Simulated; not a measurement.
# Zone-centre modes in SrTaNO$_{2}$

The calculation used DFT PBEsol, scalar-relativistic, plane waves, PAW. Settings: plane waves to 420 eV, k-mesh 8×8×8 (Γ-centred), Gaussian smearing 0.05 eV. Spin–orbit coupling is left out, which can shift energies with elements as heavy as these. No spin polarisation.

The starting cell (relaxed at this level; it needn't be the usual structure):

```yaml
crystal:
  lattice:
    - [-2.79277, 2.79277, 4.09635]
    - [2.79277, -2.79277, 4.09635]
    - [2.79277, 2.79277, -4.09635]
  atoms:
    - { symbol: Sr, position: [0.75000, 0.25000, 0.50000] }
    - { symbol: Sr, position: [0.25000, 0.75000, 0.50000] }
    - { symbol: Ta, position: [0.50000, 0.50000, 0.00000] }
    - { symbol: Ta, position: [0.00000, 0.00000, 0.00000] }
    - { symbol: N, position: [0.75000, 0.75000, 0.00000] }
    - { symbol: N, position: [0.25000, 0.25000, 0.00000] }
    - { symbol: O, position: [0.80190, 0.30190, 0.10379] }
    - { symbol: O, position: [0.30190, 0.19810, 0.50000] }
    - { symbol: O, position: [0.19810, 0.69810, 0.89621] }
    - { symbol: O, position: [0.69810, 0.80190, 0.50000] }
```

Harmonic modes by finite displacements of 0.02 Å, without the LO–TO term.

(1) At this geometry, is the structure stable against these modes?

(2) List the wavenumbers in cm⁻¹.

Results:

(1) No: 3 modes are unstable, the strongest at 205i cm⁻¹.

(2) 205i, 83i, 83i, 0, 0, 0, 132, 132, 137, 137, 158, 165, 165, 182, 209, 209, 243, 244, 268, 268, 322, 415, 463, 463, 545, 557, 557, 567, 588, 901.

Cost: 1 run of about 11 core-minutes, on Arm Neoverse V2 (shared hosts).